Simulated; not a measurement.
The system is TlBi2.

```
CELL_PARAMETERS angstrom
5.70866 0.00000 0.00000
-2.85433 4.94385 0.00000
0.00000 0.00000 3.39376
ATOMIC_POSITIONS crystal
Bi 0.33333 0.66667 0.50000
Bi 0.66667 0.33333 0.50000
Tl 0.00000 0.00000 0.00000
```

The cell is a database's computed one.

* Program: an electronic-structure code
* Task: relaxation of cell and atoms
* Functional: RPBE
* Dispersion: D3(BJ)
* Potentials or basis: built-in PAW
* Cutoff: 420 eV (not typed: the program's choice for these potentials)
* k mesh: 6 × 6 × 8
* Occupations: fermi-dirac, width 0.05 eV
* Spin: no spin polarisation

At the start: volume 31.93 Å³/atom.

Q: How do energy, volume and symmetry change on relaxing?

A: It ends after 9 steps and the volume is 23.08 Å³/atom (-27.7 %); space group P6/mmm (No. 191, to 0.05 Å).

The path:
```
step  energy change (eV)  largest force (eV/Å)  volume (Å³)
   1              0.0000                0.0000        95.78
   2             -1.3356                0.0000        82.39
   3             -1.9939                0.0000        70.88
   4             -2.0042                0.0000        68.52
   5             -2.0091                0.0000        69.25
   6             -2.0095                0.0000        69.27
   7             -2.0048                0.0000        69.27
   8             -2.0048                0.0000        69.23
   9             -2.0048                0.0000        69.23
```

Final structure:
```
CELL_PARAMETERS angstrom
5.12244 0.00000 0.00000
-2.56122 4.43616 0.00000
0.00000 0.00000 3.04667
ATOMIC_POSITIONS crystal
Bi 0.33333 0.66667 0.50000
Bi 0.66667 0.33333 0.50000
Tl 0.00000 0.00000 0.00000
```

Caveat: the volume moved by over 15 %; the plane-wave basis is chosen anew once the cell has moved, so the energies of steps on either side of that aren't comparable; pairwise dispersion overbinds metals, which lowers pressure and volume; the PAW data sets come from PBE, with cores solved anew for the run's functional, which leaves a small shift of forces and pressure.

Run time: the RPBE+D3(BJ) cell relaxation behind this (3 atoms in its input) took 22 s of wall time on 2 threads of Arm Neoverse V1, with a peak memory of 0.41 GiB. Launch command: `dft run input.yaml --threads 2 --pin off --max-ram 5632MiB --backend cpu --events-out ev --progress --plain --runs-dir out`. The host was shared with other jobs. The program was a development build.
